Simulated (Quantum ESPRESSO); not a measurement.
# BiO (R3m) in Quantum ESPRESSO: equation of state

Aim: energy against volume of BiO in PBE, for its equilibrium volume and stiffness.

All numbers are computed with Quantum ESPRESSO 7.5; they aren't measurements. Logs are shortened: lines on timing, memory, paths and dates and some standing lists are left out, and cuts for length are marked.

### Step 1. Starting point

The structure is trigonal, space group R3m (No. 160). Conventional cell: a = 4.000 Å, b = 4.000 Å, c = 9.367 Å, α = 90.00°, β = 90.00°, γ = 120.00°. Around Bi (site symmetry 3m) lie 4 O at 2.41 to 2.44 Å. O (site symmetry 3m) is surrounded by 4 Bi at 2.41 to 2.44 Å.

The cell comes from a database or a generator and needn't be the stable form of this composition.

### Step 2. Single point, PBE, 20.33 Å³/atom

The input, pw.in:

```
&CONTROL
  calculation = 'scf'
  prefix = 'pwscf'
  outdir = './tmp'
  pseudo_dir = './pseudo'
  tprnfor = .true.
  tstress = .true.
  disk_io = 'nowf'
/
&SYSTEM
  ibrav = 0
  nat = 2
  ntyp = 2
  ecutwfc = 55
  ecutrho = 440
  nbnd = 17
  occupations = 'smearing'
  smearing = 'fd'
  degauss = 0.00367493
/
&ELECTRONS
  conv_thr = 4d-10
  electron_maxstep = 120
  mixing_beta = 0.5
/
ATOMIC_SPECIES
Bi   208.9804 Bi_pbe_v1.uspp.F.UPF
O     15.9990 O.pbe-n-kjpaw_psl.0.1.UPF
CELL_PARAMETERS angstrom
   1.9590728313    1.1310712265    3.0585898092
  -1.9590728313    1.1310712265    3.0585898092
   0.0000000000   -2.2621424530    3.0585898092
ATOMIC_POSITIONS crystal
Bi     0.0072720000    0.0072720000    0.0072720000
O      0.2677280000    0.2677280000    0.2677280000
K_POINTS automatic
8 8 8 0 0 0
```

Potentials or basis: SSSP 1.3 efficiency PBE.

The run is started by

```bash
$ OMP_NUM_THREADS=1 pw.x -in pw.in > pw.out
```

pw.out:

```text
This program is part of the open-source Quantum ESPRESSO suite
     for quantum simulation of materials; please cite
         "P. Giannozzi et al., J. Phys.:Condens. Matter 21 395502 (2009);
         "P. Giannozzi et al., J. Phys.:Condens. Matter 29 465901 (2017);
         "P. Giannozzi et al., J. Chem. Phys. 152 154105 (2020);
     in publications or presentations arising from this work. More details at

     file O.pbe-n-kjpaw_psl.0.1.UPF: wavefunction(s)  2P renormalized
     Message from routine setup:
     using ibrav=0 with symmetry is DISCOURAGED, use correct ibrav instead

     G-vector sticks info
     --------------------
     sticks:   dense  smooth     PW     G-vecs:    dense   smooth      PW
     Sum        1589     789    249                42693    15057    2649

     Using Slab Decomposition

     bravais-lattice index     =            0
     lattice parameter (alat)  =       7.1890  a.u.
     unit-cell volume          =     274.4161 (a.u.)^3
     number of atoms/cell      =            2
     number of atomic types    =            2
     number of electrons       =        21.00
     number of Kohn-Sham states=           17
     kinetic-energy cutoff     =      55.0000  Ry
     charge density cutoff     =     440.0000  Ry
     scf convergence threshold =      4.0E-10
     mixing beta               =       0.5000
     number of iterations used =            8  plain     mixing
     Exchange-correlation= SLA  PW   PBX  PBC
                           (   1   4   3   4   0   0   0)

     celldm(1)=   7.188976  celldm(2)=   0.000000  celldm(3)=   0.000000
     celldm(4)=   0.000000  celldm(5)=   0.000000  celldm(6)=   0.000000

     crystal axes: (cart. coord. in units of alat)
               a(1) = (   0.514971   0.297318   0.803994 )
               a(2) = (  -0.514971   0.297318   0.803994 )
               a(3) = (   0.000000  -0.594637   0.803994 )

     reciprocal axes: (cart. coord. in units 2 pi/alat)
               b(1) = (  0.970929  0.560566  0.414597 )
               b(2) = ( -0.970929  0.560566  0.414597 )
               b(3) = (  0.000000 -1.121133  0.414597 )

     PseudoPot. # 1 for Bi read from file:
     Bi_pbe_v1.uspp.F.UPF
     Pseudo is Ultrasoft + core correction, Zval = 15.0
     Generated by new atomic code, or converted to UPF format
     Using radial grid of  899 points,  6 beta functions with:
                l(1) =   0
                l(2) =   0
                l(3) =   1
                l(4) =   1
                l(5) =   2
                l(6) =   2
     Q(r) pseudized with  6 coefficients,  rinner =    1.000   1.000   1.000
                                                       1.000   1.000

     PseudoPot. # 2 for O  read from file:
     O.pbe-n-kjpaw_psl.0.1.UPF
     Pseudo is Projector augmented-wave + core cor, Zval =  6.0
     Generated using "atomic" code by A. Dal Corso  v.5.0.99 svn rev. 10869
     Shape of augmentation charge: BESSEL
     Using radial grid of 1095 points,  4 beta functions with:
                l(1) =   0
                l(2) =   0
                l(3) =   1
                l(4) =   1
     Q(r) pseudized with 0 coefficients

     atomic species   valence    mass     pseudopotential
     Bi               15.00   208.98040     Bi( 1.00)
     O                 6.00    15.99900     O ( 1.00)

      6 Sym. Ops. (no inversion) found

   Cartesian axes

     site n.     atom                  positions (alat units)
         1        Bi     tau(   1) = (  -0.0000000  -0.0000000   0.0175399  )
         2        O      tau(   2) = (   0.0000000  -0.0000000   0.6457555  )

     number of k points=    65  Fermi-Dirac smearing, width (Ry)=  0.0037
                       cart. coord. in units 2pi/alat
        k(    1) = (   0.0000000   0.0000000   0.0000000), wk =   0.0039062
        k(    2) = (   0.0000000  -0.1401416   0.0518246), wk =   0.0234375
        k(    3) = (   0.0000000  -0.2802831   0.1036491), wk =   0.0234375
        k(    4) = (   0.0000000  -0.4204247   0.1554737), wk =   0.0234375
        k(    5) = (   0.0000000   0.5605663  -0.2072983), wk =   0.0117188
        k(    6) = (  -0.1213662  -0.0700708   0.1036491), wk =   0.0234375
[... 57 lines left out ...]
        k(   64) = (   0.8495631   0.3503539  -0.2072983), wk =   0.0234375
        k(   65) = (   0.0000000   0.0000000  -0.6218948), wk =   0.0039062

     Dense  grid:    42693 G-vectors     FFT dimensions: (  48,  48,  48)

     Smooth grid:    15057 G-vectors     FFT dimensions: (  36,  36,  36)

     Check: negative core charge=   -0.000002

     Initial potential from superposition of free atoms

     starting charge      20.0000, renormalised to      21.0000

     negative rho (up, down):  4.335E-02 0.000E+00
     Starting wfcs are   13 randomized atomic wfcs +    4 random wfcs

     Self-consistent Calculation

     iteration #  1     ecut=    55.00 Ry     beta= 0.50
     Davidson diagonalization with overlap
     ethr =  1.00E-02,  avg # of iterations =  6.0

     negative rho (up, down):  4.003E-02 0.000E+00

     total energy              =    -226.68785467 Ry
     estimated scf accuracy    <       0.58907668 Ry

     iteration #  2     ecut=    55.00 Ry     beta= 0.50
     Davidson diagonalization with overlap
     ethr =  2.81E-03,  avg # of iterations =  2.1
[... 78 lines left out ...]
     iteration # 11     ecut=    55.00 Ry     beta= 0.50
     Davidson diagonalization with overlap
     ethr =  3.32E-12,  avg # of iterations =  2.0

     negative rho (up, down):  4.092E-02 0.000E+00

     End of self-consistent calculation

          k = 0.0000 0.0000 0.0000 (  1885 PWs)   bands (ev):

   -12.9144 -12.9144 -12.8929 -12.8610 -12.8610  -9.1282   0.7060   6.3768
     6.3768   6.6386  13.2789  13.2789  13.6342  16.6562  21.1265  21.1265
    21.5594

          k = 0.0000-0.1401 0.0518 (  1900 PWs)   bands (ev):

   -12.9277 -12.9094 -12.8887 -12.8610 -12.8597  -9.0207   0.5191   6.2855
     6.4144   6.5591  12.3954  13.4275  13.6527  17.8208  20.5246  20.6248
    21.1230
[... 235 lines left out ...]
          k = 0.6068 0.0701-0.2591 (  1874 PWs)   bands (ev):

   -13.0378 -12.8849 -12.8641 -12.8491 -12.8232  -8.0587  -0.6969   4.3836
     5.2780   8.4905  10.5106  12.4982  14.1070  17.1047  21.5060  21.8761
    24.0453

          k = 0.6068-0.0701-0.2073 (  1892 PWs)   bands (ev):

   -13.0195 -12.8922 -12.8696 -12.8541 -12.8246  -8.1610  -0.6878   4.5188
     5.7092   7.9182  11.1625  12.4691  13.9945  17.9194  20.5975  21.5902
    23.6072

          k = 0.4855 0.2803-0.2591 (  1890 PWs)   bands (ev):

   -13.0624 -12.8903 -12.8392 -12.8327 -12.8319  -8.0674  -0.6649   4.9735
     5.0178   8.1681   9.4893  13.7847  14.3685  16.0099  20.5532  24.0569
    24.9074
[... 121 lines left out ...]
          k = 0.0000 0.0000-0.6219 (  1862 PWs)   bands (ev):

   -13.0162 -12.9007 -12.9007 -12.8250 -12.8250  -8.2440  -0.2450   5.6720
     5.8096   5.8096  11.4355  13.4585  13.4585  17.4288  20.9594  20.9594
    21.9373

     the Fermi energy is    11.0307 ev

!    total energy              =    -226.86791891 Ry
     estimated scf accuracy    <          1.6E-10 Ry
     smearing contrib. (-TS)   =      -0.00082673 Ry
     internal energy E=F+TS    =    -226.86709218 Ry

     The total energy is F=E-TS. E is the sum of the following terms:
     one-electron contribution =     -58.66294299 Ry
     hartree contribution      =      43.42668508 Ry
     xc contribution           =     -72.03446851 Ry
     ewald contribution        =    -130.05631029 Ry
     one-center paw contrib.   =      -9.54005547 Ry

     convergence has been achieved in  11 iterations

     negative rho (up, down):  4.092E-02 0.000E+00

     Forces acting on atoms (cartesian axes, Ry/au):

     atom    1 type  1   force =    -0.00000000    0.00000000   -0.00056988
     atom    2 type  2   force =     0.00000000   -0.00000000    0.00056988

     Total force =     0.000806     Total SCF correction =     0.000001

     Computing stress (Cartesian axis) and pressure

     negative rho (up, down):  4.092E-02 0.000E+00
          total   stress  (Ry/bohr**3)                   (kbar)     P=       58.60
   0.00041319   0.00000000  -0.00000000           60.78        0.00       -0.00
   0.00000000   0.00041319   0.00000000            0.00       60.78        0.00
  -0.00000000  -0.00000000   0.00036870           -0.00       -0.00       54.24

=------------------------------------------------------------------------------=
   JOB DONE.
=------------------------------------------------------------------------------=
```

Run time: 40 s. Hardware: 1 thread of Arm Neoverse V2, shared host; peak memory 0.22 GiB.

Results:

| Property | Result |
| --- | --- |
| Free energy | -3086.6953 eV |
| Pressure | 5.9 GPa |
| Largest force | 0.015 eV/Å |
| Band gap on the k mesh | none (metal or under the smearing width) |

Caveat: spin-orbit coupling is left out, which moves the levels of the heavy elements; an odd number of electrons without spin polarisation forces a metal; a magnetic or distorted state may lie lower.

### Step 3. Single point, PBE, 20.76 Å³/atom

pw.in, as its differences from that of step 2:

```diff
@@ -29,5 +29,5 @@
 CELL_PARAMETERS angstrom
-   1.9590728313    1.1310712265    3.0585898092
-  -1.9590728313    1.1310712265    3.0585898092
-   0.0000000000   -2.2621424530    3.0585898092
+   1.9728695734    1.1390367793    3.0801298838
+  -1.9728695734    1.1390367793    3.0801298838
+   0.0000000000   -2.2780735586    3.0801298838
 ATOMIC_POSITIONS crystal
```

Potentials or basis: SSSP 1.3 efficiency PBE.

The run is started by

```bash
$ OMP_NUM_THREADS=1 pw.x -in pw.in > pw.out
```

It took 40 s on 1 thread of Arm Neoverse V2, shared host; peak memory 0.22 GiB.

The run converged. Its results:

```
Free energy            : -3086.7222 eV
Pressure               : 3.8 GPa
Largest force          : 0.004 eV/Å
Band gap on the k mesh : none (metal or under the smearing width)
```

Caveat: spin-orbit coupling is left out, which moves the levels of the heavy elements; an odd number of electrons without spin polarisation forces a metal; a magnetic or distorted state may lie lower.

### Step 4. Single point, PBE, 21.20 Å³/atom

pw.in, as its differences from that of step 3:

```diff
@@ -29,5 +29,5 @@
 CELL_PARAMETERS angstrom
-   1.9728695734    1.1390367793    3.0801298838
-  -1.9728695734    1.1390367793    3.0801298838
-   0.0000000000   -2.2780735586    3.0801298838
+   1.9864760004    1.1468924536    3.1013728301
+  -1.9864760004    1.1468924536    3.1013728301
+   0.0000000000   -2.2937849072    3.1013728301
 ATOMIC_POSITIONS crystal
```

The run is started by

```bash
$ OMP_NUM_THREADS=1 pw.x -in pw.in > pw.out
```

It took 39 s on 1 thread of Arm Neoverse V2, shared host; peak memory 0.23 GiB.

The run converged. Its results:

| Property | Result |
| --- | --- |
| Free energy | -3086.7383 eV |
| Pressure | 1.9 GPa |
| Largest force | 0.006 eV/Å |
| Band gap on the k mesh | none (metal or under the smearing width) |

Caveat: spin-orbit coupling is left out, which moves the levels of the heavy elements; an odd number of electrons without spin polarisation forces a metal; a magnetic or distorted state may lie lower.

### Step 5. Single point, PBE, 21.63 Å³/atom

pw.in, as its differences from that of step 4:

```diff
@@ -29,5 +29,5 @@
 CELL_PARAMETERS angstrom
-   1.9864760004    1.1468924536    3.1013728301
-  -1.9864760004    1.1468924536    3.1013728301
-   0.0000000000   -2.2937849072    3.1013728301
+   1.9998985427    1.1546419620    3.1223286876
+  -1.9998985427    1.1546419620    3.1223286876
+   0.0000000000   -2.3092839240    3.1223286876
 ATOMIC_POSITIONS crystal
```

The run is started by

```bash
$ OMP_NUM_THREADS=1 pw.x -in pw.in > pw.out
```

It took 42 s on 1 thread of Arm Neoverse V2, shared host; peak memory 0.23 GiB.

Results (log left out):

```yaml
Free_energy: -3086.7448 eV
Pressure: 0.2 GPa
Largest_force: 0.015 eV/Å
Band_gap_on_the_k_mesh: none (metal or under the smearing width)
```

Caveat: spin-orbit coupling is left out, which moves the levels of the heavy elements; an odd number of electrons without spin polarisation forces a metal; a magnetic or distorted state may lie lower.

### Step 6. Single point, PBE, 22.06 Å³/atom

pw.in, as its differences from that of step 5:

```diff
@@ -29,5 +29,5 @@
 CELL_PARAMETERS angstrom
-   1.9998985427    1.1546419620    3.1223286876
-  -1.9998985427    1.1546419620    3.1223286876
-   0.0000000000   -2.3092839240    3.1223286876
+   2.0131432899    1.1622888204    3.1430069636
+  -2.0131432899    1.1622888204    3.1430069636
+   0.0000000000   -2.3245776407    3.1430069636
 ATOMIC_POSITIONS crystal
```

Potentials or basis: SSSP 1.3 efficiency PBE.

The run is started by

```bash
$ OMP_NUM_THREADS=1 pw.x -in pw.in > pw.out
```

It took 43 s on 1 thread of Arm Neoverse V2, shared host; peak memory 0.24 GiB.

Results (log left out):

| Quantity | Value |
| --- | --- |
| Free energy | -3086.7427 eV |
| Pressure | -1.3 GPa |
| Largest force | 0.023 eV/Å |
| Band gap on the k mesh | none (metal or under the smearing width) |

Caveat: spin-orbit coupling is left out, which moves the levels of the heavy elements; an odd number of electrons without spin polarisation forces a metal; a magnetic or distorted state may lie lower.

### Step 7. Single point, PBE, 22.50 Å³/atom

pw.in, as its differences from that of step 6:

```diff
@@ -29,5 +29,5 @@
 CELL_PARAMETERS angstrom
-   2.0131432899    1.1622888204    3.1430069636
-  -2.0131432899    1.1622888204    3.1430069636
-   0.0000000000   -2.3245776407    3.1430069636
+   2.0262160152    1.1698363618    3.1634166717
+  -2.0262160152    1.1698363618    3.1634166717
+   0.0000000000   -2.3396727237    3.1634166717
 ATOMIC_POSITIONS crystal
```

The run is started by

```bash
$ OMP_NUM_THREADS=1 pw.x -in pw.in > pw.out
```

It took 46 s on 1 thread of Arm Neoverse V2, shared host; peak memory 0.24 GiB.

The run converged. Its results:

```
Free energy            : -3086.7328 eV
Pressure               : -2.6 GPa
Largest force          : 0.030 eV/Å
Band gap on the k mesh : none (metal or under the smearing width)
```

Caveat: spin-orbit coupling is left out, which moves the levels of the heavy elements; an odd number of electrons without spin polarisation forces a metal; a magnetic or distorted state may lie lower.

### Step 8. Single point, PBE, 22.93 Å³/atom

pw.in, as its differences from that of step 7:

```diff
@@ -29,5 +29,5 @@
 CELL_PARAMETERS angstrom
-   2.0262160152    1.1698363618    3.1634166717
-  -2.0262160152    1.1698363618    3.1634166717
-   0.0000000000   -2.3396727237    3.1634166717
+   2.0391221977    1.1772877498    3.1835663657
+  -2.0391221977    1.1772877498    3.1835663657
+   0.0000000000   -2.3545754995    3.1835663657
 ATOMIC_POSITIONS crystal
```

The run is started by

```bash
$ OMP_NUM_THREADS=1 pw.x -in pw.in > pw.out
```

Wall time 38 s (1 thread of Arm Neoverse V2, shared host); peak memory 0.24 GiB.

Results (log left out):

| Property | Result |
| --- | --- |
| Free energy | -3086.7160 eV |
| Pressure | -3.9 GPa |
| Largest force | 0.037 eV/Å |
| Band gap on the k mesh | none (metal or under the smearing width) |

Caveat: spin-orbit coupling is left out, which moves the levels of the heavy elements; an odd number of electrons without spin polarisation forces a metal; a magnetic or distorted state may lie lower.

### Step 9. Equation of state, PBE

Potentials or basis: SSSP 1.3 efficiency PBE.

No new run: the results of the series are fitted here.

What came out:

```
Equilibrium volume                        : 21.73 Å³/atom
Bulk modulus at fixed shape and positions : 78 GPa
Pressure derivative of the bulk modulus   : 4.5
```

Energy against volume, from the lowest point:
| volume (Å³/atom) | energy (meV/atom) |
| --- | --- |
| 20.332 | 24.77 |
| 20.765 | 11.32 |
| 21.197 | 3.25 |
| 21.630 | 0.00 |
| 22.063 | 1.06 |
| 22.495 | 6.00 |
| 22.928 | 14.39 |

Caveat: the cell was scaled at fixed shape and fractional positions, which overstates the stiffness of a crystal with free parameters, most of all of layers and chains; spin-orbit coupling is left out, which moves the levels of the heavy elements.
